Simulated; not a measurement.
# AlIr: the effect of functional

AlIr:

```
CELL_PARAMETERS angstrom
3.05329 0.00000 0.00000
0.00000 3.05329 0.00000
0.00000 0.00000 3.05329
ATOMIC_POSITIONS crystal
Ir 0.50000 0.50000 0.50000
Al 0.00000 0.00000 0.00000
```

The cell comes from a database or a generator and needn't be the stable form of this composition.

The cell isn't the ideal one: volume scaled by 1.06.

Alike in all runs:

```yaml
Program: an electronic-structure code
Task: single point
Potentials_or_basis: all-electron LAPW, scalar-relativistic
Cutoff: 235 eV (chosen from the basis error)
Basis_error_allowed: 0.001 eV/atom
k_mesh: 9 × 9 × 9
Occupations: fermi-dirac, width 0.05 eV
Spin: no spin polarisation
```

```csv
functional,pressure (GPa)
LDA,-18.0
PBEsol,?
r2SCAN,-13.1
```

Q: What does the run with functional PBEsol give?

A: Pressure -13.7 GPa.

Runs at the PBE level aren't shown here.

Time and hardware: 3 timed runs behind this (inputs of 2 atoms) took 9.8 to 11 s of wall time each, on one thread of Intel Xeon at 2.7 GHz. The hosts were shared, so the times are rough. The program was a development build.
